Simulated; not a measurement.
Input and command of a calculation (plane waves; scalar-relativistic PAW potentials unless the input names others):

```yaml
crystal:
  lattice:
    - [4.1758754125, 0.0, 0.0]
    - [0.0, 4.1758754125, 0.0]
    - [0.0, 0.0, 7.2979024947]
  atoms:
    - { symbol: Sr, position: [0.0, 0.5, 0.8143043666] }
    - { symbol: Sr, position: [0.5, 0.0, 0.1856956334] }
    - { symbol: Br, position: [0.5, 0.0, 0.6463787153] }
    - { symbol: Br, position: [0.0, 0.5, 0.3536212847] }
    - { symbol: F, position: [0.5, 0.5, 0.0] }
    - { symbol: F, position: [0.0, 0.0, 0.0] }
basis:
  ecutwfc: 420
kpoints:
  mp_grid: { grid: [6, 6, 4], kspacing: 0.3 }
hamiltonian:
  xc: pbesol
scf:
  occupations: { method: gaussian, width: 0.02 }
  max_iter: 80
output:
  forces: true
  eigenvalues: true
  stress: true
```

```bash
dft run input.yaml --threads 1 --pin off --max-ram 2560MiB --backend cpu --events-out ev --progress --plain --runs-dir out
```

Q: Will this input run?

A: The program refuses it, because of a mesh typed together with a spacing (kpoints.mp_grid.kspacing: not typed → 0.3). Without that key it is accepted.

Abridged log:
```
Error: invalid value for `kpoints.mp_grid.kspacing`: mutually exclusive with `grid` — set one or the other
```